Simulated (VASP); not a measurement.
# GeSe (Fm-3m) in VASP: notebook, part 2 of 2

VASP 6.6.1.

### 4 Dielectric tensor, PBE

INCAR reads:

```
PREC = Accurate
ENCUT = 460
EDIFF = 1E-8
ISMEAR = 0
SIGMA = 0.01
LREAL = F
LASPH = T
NELM = 100
ALGO = Normal
ISIF = 2
LWAVE = F
LCHARG = F
GGA = PE
LEPSILON = T
```

KPOINTS reads:

```
Automatic mesh
0
Gamma
  10 10 10
```

POSCAR reads:

```
GeSe
1.0
    0.0000000000      2.8084536552      2.8084536552
    2.8084536552      0.0000000000      2.8084536552
    2.8084536552      2.8084536552      0.0000000000
Se Ge
1 1
Direct
    0.5000000000      0.5000000000      0.5000000000
    0.0000000000      0.0000000000      0.0000000000
```

Potentials or basis: VASP PAW PBE potentials, release 64 (Se, Ge_d).

On the command line:

```
$ cat potpaw_PBE.64/Se/POTCAR potpaw_PBE.64/Ge_d/POTCAR > POTCAR
$ mpirun -np 1 vasp_std > vasp.out
```

OUTCAR:

```text
PREC = Accurate
   ENCUT = 460
   EDIFF = 1E-8
   ISMEAR = 0
   LREAL = F
   LASPH = T
   NELM = 100
   ISIF = 2
   GGA = PE
   LEPSILON = T

 Found     47 irreducible k-points:

 Following reciprocal coordinates:
            Coordinates               Weight
  0.000000  0.000000  0.000000      1.000000
  0.100000  0.000000  0.000000      8.000000
  0.200000  0.000000  0.000000      8.000000
  0.300000  0.000000  0.000000      8.000000
  0.400000  0.000000  0.000000      8.000000
  0.500000  0.000000  0.000000      4.000000
   k-points           NKPTS =     47   k-points in BZ     NKDIM =     47   number of bands    NBANDS=     14
   number of dos      NEDOS =    301   number of ions     NIONS =      2
   total plane-waves  NPLWV =  21952
   dimension x,y,z NGX =    28 NGY =   28 NGZ =   28
   dimension x,y,z NGXF=    56 NGYF=   56 NGZF=   56
   ions per type =               1   1
   NGX,Y,Z   is equivalent  to a cutoff of  11.72, 11.72, 11.72 a.u.
   NGXF,Y,Z  is equivalent  to a cutoff of  23.44, 23.44, 23.44 a.u.
 SYSTEM =  unknown system
   PREC   = accura    normal or accurate (medium, high low for compatibility)
   ISTART =      0    job   : 0-new  1-cont  2-samecut
   ICHARG =      2    charge: 1-file 2-atom 10-const
   ISPIN  =      1    spin polarized calculation?
   LNONCOLLINEAR =      F non collinear calculations
   LSORBIT =      F    spin-orbit coupling
   LASPH  =      T    aspherical Exc in radial PAW
   ENCUT  =  460.0 eV  33.81 Ry    5.81 a.u.   6.95  6.95  6.95*2*pi/ulx,y,z
   NELM   =    100;   NELMIN=  2; NELMDL= -5     # of ELM steps
[... 215 lines left out ...]

 PIEZOELECTRIC TENSOR FIELD DIRECTION 3  (e Angst)
 -----------------------------------------------------------------------------
     0.03137  0.00000  0.00000           ( -0.00000  0.00000  0.00000)
     0.00000  0.03137  0.00000           (  0.00000 -0.00000  0.00000)
     0.00000  0.00000 -0.04127           (  0.00000  0.00000 -0.00001)

 PIEZOELECTRIC TENSOR FIELD DIRECTION 3  (C/m^2)
 -----------------------------------------------------------------------------
     0.01135  0.00000  0.00000
     0.00000  0.01135  0.00000
     0.00000  0.00000 -0.01493

 MACROSCOPIC STATIC DIELECTRIC TENSOR (including local field effects in DFT)
 ------------------------------------------------------
         117.889181     0.000000    -0.000000
           0.000000   117.889181     0.000000
          -0.000000    -0.000000   117.889181
 ------------------------------------------------------

 PIEZOELECTRIC TENSOR (including local field effects)  for field in x, y, z        (e  Angst)
          XX          YY          ZZ          XY          YZ          ZX
  --------------------------------------------------------------------------------
  x     0.00000     0.00000     0.00000     0.00000     0.00000     0.00000
  y     0.00000     0.00000     0.00000     0.00000     0.00000     0.00000
  z     0.00000     0.00000     0.00000     0.00000     0.00000     0.00000

 PIEZOELECTRIC TENSOR (including local field effects)  for field in x, y, z        (C/m^2)
          XX          YY          ZZ          XY          YZ          ZX
  --------------------------------------------------------------------------------
  x     0.00000     0.00000     0.00000     0.00000     0.00000     0.00000
  y     0.00000     0.00000     0.00000     0.00000     0.00000     0.00000
  z     0.00000     0.00000     0.00000     0.00000     0.00000     0.00000

 BORN EFFECTIVE CHARGES (including local field effects) (in |e|, cummulative output)
 ---------------------------------------------------------------------------------
 ion    1
    1    -9.21519     0.00000     0.00000
    2     0.00000    -9.21519     0.00000
    3     0.00000     0.00000    -9.21519
 ion    2
    1     9.21519     0.00000     0.00000
    2     0.00000     9.21519     0.00000
    3     0.00000     0.00000     9.21519
```

OSZICAR:

```text
N       E                     dE             d eps       ncg     rms          rms(c)
DAV:   1     0.112410298975E+03    0.11241E+03   -0.98386E+03  1400   0.277E+03
DAV:   2     0.456837507412E+01   -0.10784E+03   -0.10532E+03  1442   0.498E+02
DAV:   3    -0.822427408139E+01   -0.12793E+02   -0.12676E+02  1628   0.111E+02
[... 11 lines left out ...]
RMM:   7    -0.145386632904E+02   -0.28406E-02   -0.24564E-05  5528   0.521E-02    0.132E-02
RMM:   8    -0.145397477474E+02   -0.10845E-02   -0.99890E-07  5438   0.158E-02    0.367E-03
RMM:   9    -0.145393817969E+02    0.36595E-03   -0.25860E-06  5410   0.508E-03    0.797E-04
RMM:  10    -0.145393987839E+02   -0.16987E-04   -0.26789E-06  5772   0.116E-03    0.325E-04
RMM:  11    -0.145393958407E+02    0.29432E-05   -0.83148E-06  5030   0.399E-04    0.369E-05
RMM:  12    -0.145393976474E+02   -0.18067E-05   -0.15228E-07  3497   0.105E-04    0.246E-05
RMM:  13    -0.145393972508E+02    0.39660E-06   -0.49641E-07  1577   0.561E-05    0.385E-06
```

The run converged, but some of its settings lie outside the range that counts as converged, so its numbers aren't taken as properties of the crystal.

Results:

| Property | Result |
| --- | --- |
| Band gap on the k mesh | 0.14 eV, direct |
| Electronic dielectric tensor (diagonal) | 117.89 |
| Born charges (mean of the diagonal) | Se -9.22; Ge +9.22 e |

Caveat: the gap is small at this level, which inflates the dielectric constant.

### 5 Dielectric tensor, PBE

Changes to INCAR since step 4:

```diff
@@ -1,3 +1,3 @@
 PREC = Accurate
-ENCUT = 460
+ENCUT = 520
 EDIFF = 1E-8
```

KPOINTS is that of step 4.

POSCAR is that of step 4.

Potentials or basis: VASP PAW PBE potentials, release 64 (Se, Ge_d).

On the command line:

```
$ cat potpaw_PBE.64/Se/POTCAR potpaw_PBE.64/Ge_d/POTCAR > POTCAR
$ mpirun -np 1 vasp_std > vasp.out
```

OUTCAR:

```text
PREC = Accurate
   ENCUT = 520
   EDIFF = 1E-8
   ISMEAR = 0
   LREAL = F
   LASPH = T
   NELM = 100
   ISIF = 2
   GGA = PE
   LEPSILON = T

 Found     47 irreducible k-points:

 Following reciprocal coordinates:
            Coordinates               Weight
  0.000000  0.000000  0.000000      1.000000
  0.100000  0.000000  0.000000      8.000000
  0.200000  0.000000  0.000000      8.000000
  0.300000  0.000000  0.000000      8.000000
  0.400000  0.000000  0.000000      8.000000
  0.500000  0.000000  0.000000      4.000000
   k-points           NKPTS =     47   k-points in BZ     NKDIM =     47   number of bands    NBANDS=     14
   number of dos      NEDOS =    301   number of ions     NIONS =      2
   total plane-waves  NPLWV =  27000
   dimension x,y,z NGX =    30 NGY =   30 NGZ =   30
   dimension x,y,z NGXF=    60 NGYF=   60 NGZF=   60
   ions per type =               1   1
   NGX,Y,Z   is equivalent  to a cutoff of  12.56, 12.56, 12.56 a.u.
   NGXF,Y,Z  is equivalent  to a cutoff of  25.11, 25.11, 25.11 a.u.
 SYSTEM =  unknown system
   PREC   = accura    normal or accurate (medium, high low for compatibility)
   ISTART =      0    job   : 0-new  1-cont  2-samecut
   ICHARG =      2    charge: 1-file 2-atom 10-const
   ISPIN  =      1    spin polarized calculation?
   LNONCOLLINEAR =      F non collinear calculations
   LSORBIT =      F    spin-orbit coupling
   LASPH  =      T    aspherical Exc in radial PAW
   ENCUT  =  520.0 eV  38.22 Ry    6.18 a.u.   7.38  7.38  7.38*2*pi/ulx,y,z
[... 213 lines left out ...]

  energy without entropy =      -14.50436124

------------------------ aborting loop because EDIFF is reached ----------------------------------------

 PIEZOELECTRIC TENSOR FIELD DIRECTION 3  (e Angst)
 -----------------------------------------------------------------------------
     0.03139  0.00000  0.00000           ( -0.00000  0.00000  0.00000)
     0.00000  0.03139  0.00000           (  0.00000 -0.00000  0.00000)
     0.00000 -0.00000 -0.04128           (  0.00000  0.00000 -0.00001)

 PIEZOELECTRIC TENSOR FIELD DIRECTION 3  (C/m^2)
 -----------------------------------------------------------------------------
     0.01135  0.00000  0.00000
     0.00000  0.01135  0.00000
     0.00000 -0.00000 -0.01493

 MACROSCOPIC STATIC DIELECTRIC TENSOR (including local field effects in DFT)
 ------------------------------------------------------
         117.594563     0.000000    -0.000000
           0.000000   117.594563     0.000000
           0.000000     0.000000   117.594563
 ------------------------------------------------------

 PIEZOELECTRIC TENSOR (including local field effects)  for field in x, y, z        (e  Angst)
          XX          YY          ZZ          XY          YZ          ZX
  --------------------------------------------------------------------------------
  x     0.00000     0.00000     0.00000     0.00000     0.00000     0.00000
  y     0.00000     0.00000     0.00000     0.00000     0.00000     0.00000
  z     0.00000     0.00000     0.00000     0.00000     0.00000     0.00000

 PIEZOELECTRIC TENSOR (including local field effects)  for field in x, y, z        (C/m^2)
          XX          YY          ZZ          XY          YZ          ZX
  --------------------------------------------------------------------------------
  x     0.00000     0.00000     0.00000     0.00000     0.00000     0.00000
  y     0.00000     0.00000     0.00000     0.00000     0.00000     0.00000
  z     0.00000     0.00000     0.00000     0.00000     0.00000     0.00000

 BORN EFFECTIVE CHARGES (including local field effects) (in |e|, cummulative output)
 ---------------------------------------------------------------------------------
 ion    1
    1    -9.20905     0.00000     0.00000
    2     0.00000    -9.20905     0.00000
    3     0.00000     0.00000    -9.20905
 ion    2
    1     9.20905     0.00000     0.00000
    2     0.00000     9.20905     0.00000
    3     0.00000     0.00000     9.20905
```

These settings aren't checked as converged: the numbers below hold their error.

What came out:

```
Band gap on the k mesh                  : 0.14 eV, direct
Electronic dielectric tensor (diagonal) : 117.59
Born charges (mean of the diagonal)     : Se -9.21; Ge +9.21 e
```

Caveat: the gap is small at this level, which inflates the dielectric constant.
